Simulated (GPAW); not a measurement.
Runs of GPAW 26.7.0 on BN. Symmetry: F-43m, No. 216, cubic system. Conventional cell: a = 3.626 Å, b = 3.626 Å, c = 3.626 Å, α = 90.00°, β = 90.00°, γ = 90.00°. N (site symmetry -43m) is surrounded by 4 B at 1.57 Å. Around B (site symmetry -43m) lie 4 N at 1.57 Å. The cell is a database's computed one.

```csv
task,level,potentials or basis,cell,smearing,eigensolver,optimizer,fmax,max steps,target pressure,gap on the mesh (eV),pressure (GPa),relaxed volume (Å³/atom)
single point,PBE,"GPAW PAW data sets (gpaw-data 1.2.1), pw",as given,gaussian 0.026 eV,-,-,-,-,-,4.53,-1.6,-
relaxation of cell and atoms,BLYP+D3(BJ),"PAW data sets generated in the run's folder for this functional, pw",relaxed to 10 GPa,fermi-dirac 0.05 eV,davidson,BFGS,0.02 eV/Å,40,10 GPa,4.99,10.4,-
single point,PBE,"GPAW PAW data sets (gpaw-data 1.2.1), pw",as given,gaussian 0.017 eV,-,-,-,-,-,4.53,-1.6,-
single point,PBE,"GPAW PAW data sets (gpaw-data 1.2.1), pw",as given,gaussian 0.02 eV,-,-,-,-,-,4.53,-1.6,-
single point,RPBE,"the program's PAW data sets (release 1.2.1) made for this functional, pw",as given,gaussian 0.02 eV,-,-,-,-,-,(c),4.3,-
relaxation of cell and atoms,RPBE+D4,"the program's PAW data sets (release 1.2.1) made for this functional, pw",relaxed,fermi-dirac 0.05 eV,-,BFGS,0.02 eV/Å,40,-,4.60,0.2,5.79
single point,PBE,"GPAW PAW data sets (gpaw-data 1.2.1), pw",as given,gaussian 0.025 eV,-,-,-,-,-,4.53,-1.6,-
band structure,r2SCAN,"GPAW PAW data sets (gpaw-data 1.2.1), pw",as given,fermi-dirac 0.05 eV,-,-,-,-,-,5.06,-6.3,-
relaxation of cell and atoms,PBEsol+D3(BJ),"PAW data sets generated in the run's folder for this functional, pw",relaxed,fermi-dirac 0.05 eV,-,BFGS,0.05 eV/Å,100,-,(a),0.2,(b)
single point,PBE,"GPAW PAW data sets (gpaw-data 1.2.1), pw",as given,gaussian 0.014 eV,-,-,-,-,-,4.53,-1.6,-
relaxation of cell and atoms,revPBE+D3(BJ),"the program's PAW data sets (release 1.2.1) made for this functional, pw",relaxed,fermi-dirac 0.05 eV,-,BFGS,0.02 eV/Å,40,-,4.58,0.1,5.82
single point,PBE,"GPAW PAW data sets (gpaw-data 1.2.1), pw",as given,gaussian 0.029 eV,-,-,-,-,-,4.53,-1.6,-
```

Alike in all rows: no spin polarisation; k mesh 13 × 13 × 13; cutoff (eV) 800.

Problem. Fill in the values left out.

Solution. (a) 4.39; (b) 5.78; (c) 4.57.

Caveats: an odd mesh through Γ misses points on the zone boundary, where band edges often lie (some runs); the real-space grid changes only in steps as the cell moves (some runs); the PAW data sets were made with another functional, which shifts forces and pressure a little (some runs).

Wall times with 2 atoms in the input: RPBE single point, 12 s; PBE single point (6 runs), 12 s each; BLYP+D3(BJ) cell relaxation, 29 s; PBEsol+D3(BJ) cell relaxation, 31 s; revPBE+D3(BJ) cell relaxation, 32 s; r2SCAN band structure, 64 s; RPBE+D4 cell relaxation, 84 s. They ran on one thread of Arm Neoverse V2. This isn't a like-for-like benchmark. The hosts were shared with other jobs, which can slow a run.
